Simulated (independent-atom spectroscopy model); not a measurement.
Calculated for a thin film: kinematic factor at the mean atomic weight, Rutherford cross section in the laboratory frame with L'Ecuyer screening, area = atoms × cross section. Energy loss, isotope splitting and nuclear resonances are left out, resolution is ideal, and atoms about as light as the ion give no peak. Conditions: 2 MeV ⁴He ions, scattering angle 165°.

**Question.** Which composition gives this spectrum?

| energy (keV) | relative intensity |
| --- | --- |
| 1572 | 16.6 |
| 1739 | 42.6 |
| 1768 | 100.0 |

In this model the signal per atom, relative to the largest, is 0.333 for the peak at 1572, 0.852 for the peak at 1739, 1.00 for the peak at 1768.

A. Zn₂CdTe
B. Zn₂CdTe₃
C. Zn₂Cd₃Te
D. ZnCdTe₂

**Answer.** D. Assignments: 1572 Zn, 1739 Cd, 1768 Te. Intensity over signal per atom gives Zn 16.6/0.333 ≈ 50, Cd 42.6/0.852 ≈ 50, Te 100.0/1.00 ≈ 100, in the ratio 1 : 1 : 2.
